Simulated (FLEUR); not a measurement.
MnAu:

```
CELL_PARAMETERS angstrom
3.20776 0.00000 0.00000
0.00000 3.20776 0.00000
0.00000 0.00000 3.20776
ATOMIC_POSITIONS crystal
Au 0.00000 0.00000 0.00000
Mn 0.50000 0.50000 0.50000
```

The cell comes from a database or a generator and needn't be the stable form of this composition.

Base run:

| Quantity | Value |
| --- | --- |
| Program | FLEUR MaX-R8.1 (later development tree) |
| Functional | LDA |
| Potentials or basis | all-electron |
| Basis | FLAPW |
| Kmax | 4.1 1/bohr |
| k mesh | 8 × 8 × 8 |
| Occupations | fermi-dirac, width 0.05 eV |
| Spin | collinear spin, ferromagnetic start |
| Starting moments | [0.0, 4.001] μB |

Its results: net moment 3.97 μB per cell; site moments Au +0.08; Mn +3.81 μB.

Problem. The run is repeated on the same cell with these changes: functional from LDA to r2SCAN. What comes out?

Solution. Net moment 4.30 μB per cell; site moments Au +0.06; Mn +4.21 μB.

Caveats: the meta-GGA is that of a development version, with a GGA for the radial functions and cores and without core tails (some runs).

Wall-clock times with 2 atoms in the input: LDA band structure, 90 s on one thread of Arm Neoverse V1; r2SCAN band structure, 95 s on one thread of Arm Neoverse V2. Each time covers all that its run computed. The hosts were shared with other jobs, which can slow a run.
